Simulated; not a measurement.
Input and command of a calculation (plane waves; scalar-relativistic PAW potentials unless the input names others):

```yaml
crystal:
  lattice:
    - [0.0, 2.35976, 2.17824]
    - [2.35976, 0.0, 2.17824]
    - [2.35976, 2.35976, 0.0]
  atoms:
    - { symbol: B, position: [0.0, 0.0, 0.0] }
    - { symbol: P, position: [0.75, 0.75, 0.75] }
basis:
  ecutwfc: 420
kpoints:
  mp_grid: { grid: [10, 10, 10] }
hamiltonian:
  xc: lda
scf:
  occupations: { method: gaussian, width: 0.05 }
  convergence: { dr2_threshold: 0.0 }
  max_iter: 60
output:
  forces: true
  eigenvalues: true
  stress: true
```

```bash
dft run input.yaml --threads 1 --pin off --max-ram 2560MiB --backend cpu --events-out ev --progress --plain --runs-dir out
```

Task: What will the program do with this input?

Result: The program refuses it, because of an SCF threshold below what rounding errors let most runs reach (scf.convergence.dr2_threshold: not typed → 0.0). Without that key it is accepted.

Abridged log:
```
Error: invalid value for `scf.convergence.dr2_threshold`: must be finite and > 0; got 0 eV
```